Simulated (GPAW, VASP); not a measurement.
This is a calculation of SiTe2 for VASP 6.6.1. The cell comes from a database or a generator and needn't be the stable form of this composition.

Contents of INCAR:

```
SYSTEM = SiTe2
ALGO = Normal ; EDIFF = 1E-7
ENCUT = 520 ; GGA = CA
ISIF = 2 ; ISMEAR = 0
LASPH = .True. ; LCHARG = .True.
LELF = .True. ; LREAL = .False.
LVHAR = .True. ; LWAVE = .False.
NELM = 60 ; PREC = Accurate
SIGMA = 0.05
```

The input KPOINTS:

```
k-points
0
Gamma
  8 8 4
  0 0 0
```

Contents of POSCAR:

```
SiTe2
1.0
    3.8004703723      0.0000000000      0.0000000000
   -1.9002351861      3.2913038887      0.0000000000
    0.0000000000      0.0000000000      7.0790864000
Te Si
2 1
Direct
    0.6666666667      0.3333333333      0.2265916000
    0.3333333333      0.6666666667      0.7734084000
    0.0000000000      0.0000000000      0.0000000000
```

Potentials or basis: VASP PAW LDA potentials, release 54 (Te, Si).

Run with:

```bash
$ cat potpaw_LDA.54/Te/POTCAR potpaw_LDA.54/Si/POTCAR > POTCAR
$ mpirun -np 1 vasp_std > vasp.out
```

Problem. What does the same run look like in GPAW 26.7.0 (ASE script)? Potentials or basis there: the program's PAW data sets (release 1.2.1) made for this functional, cutoff 600 eV.

Solution. As run (cutoffs and basis follow the program's own potentials, and thresholds, step limits or extra output files can differ):

File run.py:

```python
from ase.dft.bandgap import bandgap
from ase.io import read, write
from ase.units import GPa
from gpaw import GPAW, PW

atoms = read('POSCAR')

calc = GPAW(mode=PW(600),
            xc='LDA',
            kpts={'size': (8, 8, 4), 'gamma': True},
            occupations={'name': 'methfessel-paxton', 'order': 0, 'width': 0.05},
            nbands=17,
            convergence={'density': 1e-05, 'energy': 1e-05},
            maxiter=150,
            txt='gpaw.txt')
atoms.calc = calc
energy = atoms.get_potential_energy()
forces = atoms.get_forces()
stress = atoms.get_stress()
calc.write('gs.gpw')
write('result.traj', atoms)
print(f'Energy: {energy:.6f} eV')
print('Forces (eV/A):')
print(forces.round(4))
print('Stress (GPa):', (stress / GPa).round(3))
print('Fermi level:', round(calc.get_fermi_level(), 4), 'eV')
print(f'Gap: {bandgap(calc)[0]:.4f} eV, direct: {bandgap(calc, direct=True)[0]:.4f} eV')
```

File POSCAR:

```
SiTe2
1.0
    3.8004703723      0.0000000000      0.0000000000
   -1.9002351861      3.2913038887      0.0000000000
    0.0000000000      0.0000000000      7.0790864000
Te Si
2 1
Direct
    0.6666666667      0.3333333333      0.2265916000
    0.3333333333      0.6666666667      0.7734084000
    0.0000000000      0.0000000000      0.0000000000
```

Potentials or basis: the program's PAW data sets (release 1.2.1) made for this functional, pw.

Launch:

```console
$ OMP_NUM_THREADS=1 python run.py
```

Both were run:

|  | VASP | GPAW |
| --- | --- | --- |
| Pressure | -2.4 GPa | -2.8 GPa |

The two programs' LDA may be different fits to the electron gas.

Pressure is positive in compression.

Wall times: LDA single point in GPAW, 21 s on one thread. They ran on Intel Xeon Platinum 8488C (Sapphire Rapids). Each time covers all that its run computed. The hosts were shared, so the times are rough.
